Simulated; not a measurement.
The system is MnRh.

```
CELL_PARAMETERS angstrom
2.77893 0.00000 0.00000
0.00000 2.77893 0.00000
0.00000 0.00000 3.56000
ATOMIC_POSITIONS crystal
Rh 0.50000 0.50000 0.50000
Mn 0.00000 0.00000 0.00000
```

Base run:

- Program: an electronic-structure code
- Functional: RPBE
- Potentials or basis: all-electron LAPW, scalar-relativistic
- Cutoff: 273 eV (chosen from the basis error)
- Basis error allowed: 0.001 eV/atom
- k mesh: 7 × 7 × 6
- Occupations: fermi-dirac, width 0.05 eV
- Spin: collinear spin, ferromagnetic start
- Starting moments: [0.6, 4.0] μB

Its results: pressure 5.4 GPa; net moment 3.41 μB per cell; site moments Rh +0.07; Mn +3.33 μB.

Q: After a change of settings the same cell gave: pressure -17.6 GPa; net moment 3.04 μB per cell; site moments Rh +0.02; Mn +2.99 μB. Which change was it?
A. functional from RPBE to BLYP
B. functional from RPBE to LDA
C. functional from RPBE to PBE
D. functional from RPBE to revPBE

A: B.

LDA binds more tightly than RPBE, so the same cell stands under less pressure.

Caveats: the k mesh is thin for a metal, which can move the energy by tens of meV per atom.

Cost: 6 timed runs behind this (inputs of 2 atoms) took 44 to 98 s of wall time each (median 48 s), on 2 threads of AMD EPYC (Zen 3). Among them: revPBE band structure, 44 s; RPBE band structure, 44 s; BLYP band structure, 50 s; LDA band structure, 98 s. Each time covers all that its run computed. The hosts were shared with other jobs. The program was a development build.
